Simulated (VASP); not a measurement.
# SnS (F-43m) in VASP: notebook

The runs below take SnS through single point, with PBE0.

Program: VASP 6.6.1. These are calculated values, not measurements. Logs are shortened: lines on timing, memory, paths and dates and some standing lists are left out, and cuts for length are marked.

## (1) Starting point

Symmetry: F-43m, No. 216, cubic system. Conventional cell: a = 6.530 Å, b = 6.530 Å, c = 6.530 Å, α = 90.00°, β = 90.00°, γ = 90.00°. Sn (site symmetry -43m) has 4 S at 2.83 Å as nearest neighbours. S (site symmetry -43m) has 4 Sn at 2.83 Å as nearest neighbours.

Measurements of this composition are mostly on another form, of space group No. 62.

## (2) Single point, PBE0

File POSCAR:

```
SnS
1.0
    0.0000000000      3.2651420000      3.2651420000
    3.2651420000      0.0000000000      3.2651420000
    3.2651420000      3.2651420000      0.0000000000
Sn S
1 1
Direct
    0.0000000000      0.0000000000      0.0000000000
    0.2500000000      0.2500000000      0.2500000000
```

File INCAR.step1:

```
PREC = Accurate ; ENCUT = 340
EDIFF = 1E-5 ; ISMEAR = 0
SIGMA = 0.01 ; LREAL = F
LASPH = T ; NELM = 100
ALGO = Normal ; ISIF = 2
LWAVE = T ; NBANDS = 18
NKRED = 1 ; GGA = PE
```

File INCAR.step2:

```
PREC = Accurate ; ENCUT = 340
EDIFF = 1E-6 ; ISMEAR = 0
SIGMA = 0.01 ; LREAL = F
LASPH = T ; NELM = 100
ALGO = Normal ; ISIF = 2
LWAVE = F ; LCHARG = F
GGA = PE ; LHFCALC = T
AEXX = 0.25 ; PRECFOCK = Fast
NBANDS = 18 ; NKRED = 1
ISTART = 1
```

File KPOINTS:

```
regular mesh
0
Gamma
  5 5 5
```

Potentials or basis: VASP PAW PBE potentials, release 64 (Sn_d, S).

Command:

```sh
$ cat potpaw_PBE.64/Sn_d/POTCAR potpaw_PBE.64/S/POTCAR > POTCAR
$ cp INCAR.step1 INCAR
$ mpirun -np 1 vasp_std > vasp.out
$ cp INCAR.step2 INCAR
$ mpirun -np 1 vasp_std > vasp.out
```

OUTCAR:

```text
PREC = Accurate
   ENCUT = 340
   EDIFF = 1E-6
   ISMEAR = 0
   LREAL = F
   LASPH = T
   NELM = 100
   ISIF = 2
   GGA = PE
   LHFCALC = T
   AEXX = 0.25
   PRECFOCK = Fast
   NKRED = 1
   ISTART = 1

 Found     10 irreducible k-points:

 Following reciprocal coordinates:
            Coordinates               Weight
  0.000000  0.000000  0.000000      1.000000
  0.200000  0.000000  0.000000      8.000000
  0.400000  0.000000  0.000000      8.000000
  0.200000  0.200000  0.000000      6.000000
  0.400000  0.200000  0.000000     24.000000
 -0.400000  0.200000  0.000000     24.000000
   k-points           NKPTS =     10   k-points in BZ     NKDIM =    125   number of bands    NBANDS=     18
   number of dos      NEDOS =    301   number of ions     NIONS =      2
   total plane-waves  NPLWV =  21952
   dimension x,y,z NGX =    28 NGY =   28 NGZ =   28
   dimension x,y,z NGXF=    56 NGYF=   56 NGZF=   56
   ions per type =               1   1
   NGX,Y,Z   is equivalent  to a cutoff of  10.08, 10.08, 10.08 a.u.
   NGXF,Y,Z  is equivalent  to a cutoff of  20.16, 20.16, 20.16 a.u.
 SYSTEM =  unknown system
   PREC   = accura    normal or accurate (medium, high low for compatibility)
   ISTART =      1    job   : 0-new  1-cont  2-samecut
   ICHARG =      0    charge: 1-file 2-atom 10-const
   ISPIN  =      1    spin polarized calculation?
   LNONCOLLINEAR =      F non collinear calculations
   LSORBIT =      F    spin-orbit coupling
   LASPH  =      T    aspherical Exc in radial PAW
   ENCUT  =  340.0 eV  24.99 Ry    5.00 a.u.   6.94  6.94  6.94*2*pi/ulx,y,z
   NELM   =    100;   NELMIN=  2; NELMDL=  0     # of ELM steps
   EDIFF  = 0.1E-05   stopping-criterion for ELM
   LREAL  =      F    real-space projection
   EDIFFG = 0.1E-04   stopping-criterion for IOM
   NSW    =      0    number of steps for IOM
   IBRION =     -1    ionic relax: 0-MD 1-quasi-New 2-CG
   NFREE  =      0    steps in history (QN), initial steepest desc. (CG)
   ISIF   =      2    stress and relaxation
   ISYM   =      3    0-nonsym 1-usesym 2-fastsym
   POTIM  = 0.5000    time-step for ionic-motion
   TEBEG  =    0.0;   TEEND  =   0.0 temperature during run
   PSTRESS=    0.0 pullay stress
   NELECT =      20.0000    total number of electrons
   NUPDOWN=      -1.0000    fix difference up-down
   EMIN   =  10.00;   EMAX   =-10.00  energy-range for DOS
   EFERMI =   0.00;   METHOD = LEGACY
   ISMEAR =     0;   SIGMA  =   0.01  broadening in eV -4-tet -1-fermi 0-gaus
   EFERMI_NEDOS =   21; number of points for ismear=-14 and -15
   IALGO  =     38    algorithm
   IMIX   =      1    mixing-type and parameters
     AMIX     =   0.40;   BMIX     =  1.00
     AMIX_MAG =   1.60;   BMIX_MAG =  1.00
  volume/ion in A,a.u.               =      34.81       234.91
  Fermi-wavevector in a.u.,A,eV,Ry     =   1.080205  2.041291 15.875854  1.166842
  Thomas-Fermi vector in A             =   2.216190
   LORBIT       =      0    0 simple, 1 ext, 2 COOP (PROOUT), +10 PAW based schemes
   GGA     = PE    functional components
   LHFCALC =     T    Hartree Fock is set to
   PRECFOCK=fast      Normal, Fast or Accurate (Low or Medium for compatibility)
   ENCUT4O =  -1.0   cutoff for four orbital integrals eV
   NKREDX  =     1    reduce k-point grid by
   NKREDY  =     1    reduce k-point grid by
   NKREDZ  =     1    reduce k-point grid by
   AEXX    =    0.2500 exact exchange contribution
   HFSCREEN=    0.0000 screening length (either q_TF or 0.3 A-1)
   HFSCREENC=   0.0000 screening length for correlation (either q_TF or 0.3 A-1)
   ENCUTFOCK=  -1.0 apply spherical cutoff to Coloumb kernel
   IVDW    =     0    specifies the selected vdW correction
   LEPSILON=     F    determine dielectric tensor
   LRPA    =     F    only Hartree local field effects (RPA)
 non-spin polarized calculation
 Gauss-broadening in eV      SIGMA  =   0.01
  energy-cutoff  :      340.00
  volume of cell :       69.62
 maximum number of plane-waves:       999
  NGX = 16; NGY = 16; NGZ = 16

 number of electron      20.0000012 magnetization

 Free energy of the ion-electron system (eV)
  ---------------------------------------------------
  ext. energy  EPLUGINS =         0.00000000
  ---------------------------------------------------
  free energy    TOTEN  =       -10.87621557 eV

  energy without entropy =      -10.87621557  energy(sigma->0) =      -10.87621557

 E-fermi :   2.6872     XC(G=0):  -6.2835

 val. band max:        2.5530910270   @ k =  -0.4000   0.4000   0.2000
 cond. band min:       4.1376830296   @ k =   0.4000   0.4000   0.0000
 fundamental gap:      1.5845920026
 Fermi energy:         2.6871827151

 k-point     1 :       0.0000    0.0000    0.0000
  band No.  band energies     occupation
      1     -21.1447      2.00000
      2     -21.1447      2.00000
      3     -21.1447      2.00000
      4     -21.1276      2.00000
      5     -21.1276      2.00000
      6     -11.7570      2.00000
[... 10 lines left out ...]
     17      13.3544      0.00000
     18      13.3544      0.00000

 k-point     2 :       0.2000    0.0000    0.0000
  band No.  band energies     occupation
      1     -21.1460      2.00000
      2     -21.1433      2.00000
      3     -21.1433      2.00000
      4     -21.1277      2.00000
      5     -21.1277      2.00000
      6     -11.5745      2.00000
[... 10 lines left out ...]
     17      12.7319      0.00000
     18      15.4129      0.00000

 k-point     3 :       0.4000    0.0000    0.0000
  band No.  band energies     occupation
      1     -21.1479      2.00000
      2     -21.1411      2.00000
      3     -21.1411      2.00000
      4     -21.1271      2.00000
      5     -21.1270      2.00000
      6     -11.2313      2.00000
[... 10 lines left out ...]
     17      12.8507      0.00000
     18      15.0022      0.00000

 k-point     4 :       0.2000    0.2000    0.0000
  band No.  band energies     occupation
      1     -21.1484      2.00000
      2     -21.1416      2.00000
      3     -21.1416      2.00000
      4     -21.1287      2.00000
      5     -21.1267      2.00000
      6     -11.5125      2.00000
[... 10 lines left out ...]
     17      14.4102      0.00000
     18      14.4102      0.00000

 k-point     5 :       0.4000    0.2000    0.0000
  band No.  band energies     occupation
      1     -21.1500      2.00000
      2     -21.1396      2.00000
      3     -21.1392      2.00000
      4     -21.1290      2.00000
      5     -21.1260      2.00000
      6     -11.2128      2.00000
[... 10 lines left out ...]
     17      13.8997      0.00000
     18      14.9104      0.00000

 k-point     6 :      -0.4000    0.2000    0.0000
  band No.  band energies     occupation
      1     -21.1491      2.00000
      2     -21.1398      2.00000
      3     -21.1391      2.00000
      4     -21.1277      2.00000
      5     -21.1271      2.00000
      6     -11.0807      2.00000
[... 10 lines left out ...]
     17      13.5061      0.00000
     18      15.4540      0.00000

 [... further k-points ...]

------------------------ aborting loop because EDIFF is reached ----------------------------------------

  FORCE on cell =-STRESS in cart. coord.  units (eV):
  Direction    XX          YY          ZZ          XY          YZ          ZX
  --------------------------------------------------------------------------------------
  -------------------------------------------------------------------------------------
  Total       -0.3986664     -0.3986664     -0.3986664      0.0000000      0.0000000     -0.0000000
  in kB       -9.1745346     -9.1745346     -9.1745346      0.0000000      0.0000000     -0.0000000
  external PRESSURE =      -9.1745346 kB  Pullay stress =       0.0000000 kB

 VOLUME and BASIS-vectors are now :
 -----------------------------------------------------------------------------
  energy-cutoff  :      340.00
  volume of cell :       69.62
      direct lattice vectors                 reciprocal lattice vectors
     0.000000000  3.265142000  3.265142000    -0.153132697  0.153132697  0.153132697
     3.265142000  0.000000000  3.265142000     0.153132697 -0.153132697  0.153132697
     3.265142000  3.265142000  0.000000000     0.153132697  0.153132697 -0.153132697

 POSITION                                       TOTAL-FORCE (eV/Angst)
 -----------------------------------------------------------------------------------
      0.00000      0.00000      0.00000         0.000000      0.000000      0.000000
      1.63257      1.63257      1.63257        -0.000000     -0.000000     -0.000000
 -----------------------------------------------------------------------------------
    total drift:                               -0.000004      0.000001      0.000001

  FREE ENERGIE OF THE ION-ELECTRON SYSTEM (eV)
  ---------------------------------------------------
  free  energy   TOTEN  =       -10.8762155734 eV

  energy  without entropy=      -10.8762155734  energy(sigma->0) =      -10.87621557
```

OSZICAR.step1:

```text
N       E                     dE             d eps       ncg     rms          rms(c)
DAV:   1     0.118335930539E+03    0.11834E+03   -0.78184E+03   360   0.970E+02
DAV:   2     0.412713376190E+01   -0.11421E+03   -0.11053E+03   380   0.256E+02
DAV:   3    -0.851193141798E+01   -0.12639E+02   -0.12559E+02   408   0.863E+01
DAV:   4    -0.888315390759E+01   -0.37122E+00   -0.37083E+00   444   0.162E+01
DAV:   5    -0.889400560357E+01   -0.10852E-01   -0.10851E-01   494   0.264E+00    0.580E+00
DAV:   6    -0.830295859825E+01    0.59105E+00   -0.17708E+00   536   0.599E+00    0.413E+00
DAV:   7    -0.830478822914E+01   -0.18296E-02   -0.13427E-01   386   0.163E+00    0.217E+00
DAV:   8    -0.830673418480E+01   -0.19460E-02   -0.16254E-02   402   0.112E+00    0.139E-01
DAV:   9    -0.830695140319E+01   -0.21722E-03   -0.39682E-03   448   0.387E-01    0.124E-01
DAV:  10    -0.830765930317E+01   -0.70790E-03   -0.92785E-04   380   0.165E-01    0.341E-02
DAV:  11    -0.830774775354E+01   -0.88450E-04   -0.11634E-04   436   0.696E-02    0.130E-02
DAV:  12    -0.830775734651E+01   -0.95930E-05   -0.15229E-05   390   0.406E-02
   1 F= -.83077573E+01 E0= -.83077573E+01  d E =-.134672E-79
```

It took 2.7 min on 1 thread of Intel Xeon Platinum 8488C (Sapphire Rapids), shared host; peak memory 0.16 GiB.

The run converged, but some of its settings lie outside the range that counts as converged, so its numbers aren't taken as properties of the crystal.

Results:

```yaml
Free_energy: -10.8762 eV
Pressure: -0.9 GPa
Band_gap_on_the_k_mesh: 1.58 eV, indirect (least direct gap 2.00 eV)
```

Caveat: the PAW data sets were made with another functional, which shifts forces and pressure a little; spin-orbit coupling is left out, which moves the levels of the heavy elements; an odd mesh through Γ misses points on the zone boundary, where band edges often lie.

## (3) Single point, PBE0

POSCAR is that of step 2.

Edit INCAR.step1 of step 2 so:

```diff
@@ -1,2 +1,2 @@
-PREC = Accurate ; ENCUT = 340
+PREC = Accurate ; ENCUT = 460
 EDIFF = 1E-5 ; ISMEAR = 0
```

Edit INCAR.step2 of step 2 so:

```diff
@@ -1,2 +1,2 @@
-PREC = Accurate ; ENCUT = 340
+PREC = Accurate ; ENCUT = 460
 EDIFF = 1E-6 ; ISMEAR = 0
```

KPOINTS is that of step 2.

Potentials or basis: VASP PAW PBE potentials, release 64 (Sn_d, S).

Command:

```sh
$ cat potpaw_PBE.64/Sn_d/POTCAR potpaw_PBE.64/S/POTCAR > POTCAR
$ cp INCAR.step1 INCAR
$ mpirun -np 1 vasp_std > vasp.out
$ cp INCAR.step2 INCAR
$ mpirun -np 1 vasp_std > vasp.out
```

Wall time 5.1 min (1 thread of Intel Xeon Platinum 8488C (Sapphire Rapids), shared host); peak memory 0.18 GiB.

The run converged, but some of its settings lie outside the range that counts as converged, so its numbers aren't taken as properties of the crystal.

What came out:

| Property | Result |
| --- | --- |
| Free energy | -10.8789 eV |
| Pressure | -0.7 GPa |
| Band gap on the k mesh | 1.58 eV, indirect (least direct gap 2.00 eV) |

Caveat: the PAW data sets were made with another functional, which shifts forces and pressure a little; spin-orbit coupling is left out, which moves the levels of the heavy elements; an odd mesh through Γ misses points on the zone boundary, where band edges often lie.
